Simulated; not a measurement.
## CaIrSi₃

**What was measured.** “Crystallographic and superconducting properties of the fully-gapped noncentrosymmetric 5d-electron superconductors CaMSi3 (M=Ir, Pt)”, 2010, arxiv:1006.4807 reports, for a powder of CaIrSi3 at 100 K: lattice constant a 4.18327 ± 0.00002 Å; lattice constant c 9.87278 ± 0.00007 Å.

The results are compared with them further down.

The computed numbers are results of PBE, scalar-relativistic (no spin polarisation) in a plane-wave PAW code at 420 eV, 10×10×10 k-mesh, Gaussian smearing of 0.05 eV; PAW files: the program's generated set soft_2.

```
CELL_PARAMETERS angstrom
-2.10793 2.10793 4.95090
2.10793 -2.10793 4.95090
2.10793 2.10793 -4.95090
ATOMIC_POSITIONS crystal
Ca 0.00001 0.00001 0.00000
Ir 0.64709 0.64709 0.00000
Si 0.40861 0.40861 0.00000
Si 0.25921 0.75921 0.50000
Si 0.75921 0.25921 0.50000
```

The chain of runs began from a structure of the Materials Project database, expanded in volume; all values here are this work's own. Such entries can be computed or ordered models and not known phases.

The cell above was scaled in volume, and shape and atoms were relaxed at each volume within its symmetry. Energies are counted from the cell above.

The cell is relaxed to zero pressure at this level.

| V (Å³/atom) | ΔE (meV/atom) | P (GPa) |
| --- | --- | --- |
| 16.63 | 20.1 | 7.0 |
| 16.89 | 10.3 | 4.9 |
| 17.25 | 2.5 | 2.3 |
| 17.60 | 0.0 | 0.0 |
| 17.95 | 2.3 | -2.1 |
| 18.30 | 8.9 | -3.9 |
| 18.83 | 26.0 | -6.4 |
| 19.36 | 50.4 | -8.4 |

Question: What do the points give for the equilibrium volume, the bulk modulus and its pressure derivative (third-order Birch–Murnaghan)?

Answer: V0 = 17.60 Å³/atom, B0 = 109 GPa, B0′ = 4.4.

B0·V0 = 109.1 GPa × 17.60 Å³ = 11.98 eV/atom sets the scale: near the minimum ΔE ≈ ½ B0 V0 x², with x = V/V0 − 1, and a pressure of 1.1 GPa squeezes the volume by about 1 %. At the ends of the curve: x = −5.5 % predicts 18.1 meV/atom and the run gives 20.1; x = +10.0 % predicts 59.8 meV/atom and the run gives 50.4. The curve is steeper than the parabola on the compressed side and flatter on the expanded side: the bulk modulus rises with pressure.

**Against experiment.** Against the measured lattice constant a of CaIrSi3, 4.18327 Å (100 K; powder; “Crystallographic and superconducting properties of the fully-gapped noncentrosymmetric 5d-electron superconductors CaMSi3 (M=Ir, Pt)”, 2010, arxiv:1006.4807), the calculated 4.216 Å is off by +0.8 %. A measured lattice constant c of CaIrSi3 is 9.87278 Å (100 K; powder; “Crystallographic and superconducting properties of the fully-gapped noncentrosymmetric 5d-electron superconductors CaMSi3 (M=Ir, Pt)”, 2010, arxiv:1006.4807); the calculated 9.902 Å misses it by +0.3 %. The calculation is for a static lattice, without zero-point motion or thermal expansion.

For elements this heavy, spin–orbit coupling would shift levels and gaps; it isn't included here. The cell is a metal with an odd number of electrons, and spin polarisation wasn't tried.

Wall times with 5 atoms in the input, where recorded: PBE fixed-volume relaxation (7 runs), 21 to 26 s each; PBE single point, 47 s. They ran on 4 threads of Arm Neoverse V2. Launch command: `dft run input.yaml --threads 4 --pin off --max-ram 7168MiB --backend cpu --events-out ev --progress --plain --runs-dir out`. This isn't a like-for-like benchmark. The hosts were shared, so the times are rough. The program was a development build.
